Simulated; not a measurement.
# AgI (Iodargyrite) under changes of volume

One of the cells (34.302 Å³/atom); the others are scaled copies at fixed shape and fractional positions:

```
CELL_PARAMETERS angstrom
4.59000 0.00000 0.00000
-2.29500 3.97506 0.00000
0.00000 0.00000 7.52000
ATOMIC_POSITIONS crystal
I 0.33333 0.66667 0.50000
I 0.66667 0.33333 0.00000
Ag 0.33333 0.66667 0.13000
Ag 0.66667 0.33333 0.63000
```

* Program: an electronic-structure code
* Functional: PBE
* Potentials or basis: built-in PAW
* Cutoff: 420 eV (not typed: the program's choice for these potentials)
* k mesh: 7 × 7 × 4
* Occupations: fermi-dirac, width 0.05 eV
* Spin: no spin polarisation

```csv
volume (Å³/atom),energy over the lowest point (meV/atom),pressure (GPa),largest force (eV/Å)
32.243,50.14,4.4,0.104
32.929,?,?,?
33.616,20.73,2.6,0.089
34.302,11.34,1.8,0.082
34.988,4.98,1.2,0.076
35.674,1.30,0.6,0.070
36.360,0.00,0.0,0.064
```

Task: What does the run at 32.929 Å³/atom give?

Result: Energy over the lowest point 33.51 meV/atom; pressure 3.4 GPa; largest force 0.096 eV/Å.

Worked out: A Birch-Murnaghan fit of order 3 (a polynomial in V^(-2/3)) to the other rows has its minimum at 36.42 Å³/atom, just outside them, with B0 = V·E''(V) = 26 GPa and B' = 5.2 at fixed shape and positions, which overstates the stiffness. It gives 33.53 meV/atom at 32.929 Å³/atom, against the run's 33.51, and -dE/dV = 3.4 GPa, against 3.4.

Energies are extrapolated to zero smearing.

Time and hardware: 7 timed runs behind this (PBE single point; inputs of 4 atoms) took 6.2 to 14 s of wall time each (median 7.7 s), on 2 threads of Intel Xeon at 2.7 GHz. Launch command: `dft run input.yaml --threads 2 --pin off --max-ram 5632MiB --backend cpu --events-out ev --progress --plain --runs-dir out`. The hosts were shared with other jobs. The program was a development build.
